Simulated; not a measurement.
NaBH₄ — electric field gradients

The cell is a computed structure from the Materials Project (it need not be an observed phase), taken as it stands.

```
CELL_PARAMETERS angstrom
7.54004 0.00000 0.00000
0.00000 4.27300 0.00000
0.00000 0.00000 7.02144
ATOMIC_POSITIONS crystal
Na 0.51077 0.25000 0.25157
Na 0.48923 0.75000 0.74843
Na 0.98923 0.75000 0.75157
Na 0.01077 0.25000 0.24843
B 0.77338 0.25000 0.92327
B 0.22662 0.75000 0.07673
B 0.72662 0.75000 0.42327
B 0.27338 0.25000 0.57673
H 0.68054 0.51509 0.50950
H 0.31946 0.01509 0.49051
H 0.81946 0.48491 0.00949
H 0.18054 0.98491 0.99050
H 0.31946 0.48491 0.49051
H 0.68054 0.98491 0.50950
H 0.18054 0.51509 0.99050
H 0.81946 0.01509 0.00949
H 0.33603 0.25000 0.73740
H 0.66397 0.75000 0.26260
H 0.16397 0.75000 0.23741
H 0.83603 0.25000 0.76260
H 0.38999 0.75000 0.09010
H 0.61001 0.25000 0.90990
H 0.11001 0.25000 0.59010
H 0.88999 0.75000 0.40990
```

Sites (sets of like atoms) are named by element and the number of their first atom in this list.

Level of theory: DFT, r2SCAN, plane waves and PAW, scalar-relativistic, 500 eV cutoff, Γ-centred 4×7×4 k-points, Fermi–Dirac smearing 0.02 eV.

Conventions: |V_zz| ≥ |V_yy| ≥ |V_xx|, η = (V_xx − V_yy)/V_zz, C_Q = eQV_zz/h. Directions are in the Cartesian axes of the cell vectors above, for the atom listed; none is given where the gradient is under 0.02 or η is above 0.95.

Q: What field gradients does the calculation give at each kind of site?

A: 

```
site  first atom         first shell  V_zz (10²¹ V/m²)     η  direction of V_zz (x, y, z)
  Na           1  9 H at 2.43–2.58 Å              0.39  0.03               0.91 0.00 0.41
   B           5  4 H at 1.22–1.24 Å              0.30  0.07               1.00 0.00 0.00
  H9           9       1 B at 1.22 Å              1.75  0.05              0.31 0.81 -0.49
 H17          17       1 B at 1.22 Å              1.77  0.08               0.41 0.00 0.91
 H21          21       1 B at 1.24 Å              1.72  0.00               1.00 0.00 0.07
```

At H9, H17 and H21 V_zz points along its bond to B (within 2°) in each case.

The lattice is static: at room temperature BH₄ may turn and average the couplings of its hydrogen.

Hardware: 1 thread of Arm Neoverse V2 (aarch64; 8 cores open to the job, memory cap 2.5 GiB, no GPU), a shared host with a load of 0.8 a core. Wall time 56 s, CPU time 56 s, peak memory 1.1 GiB.
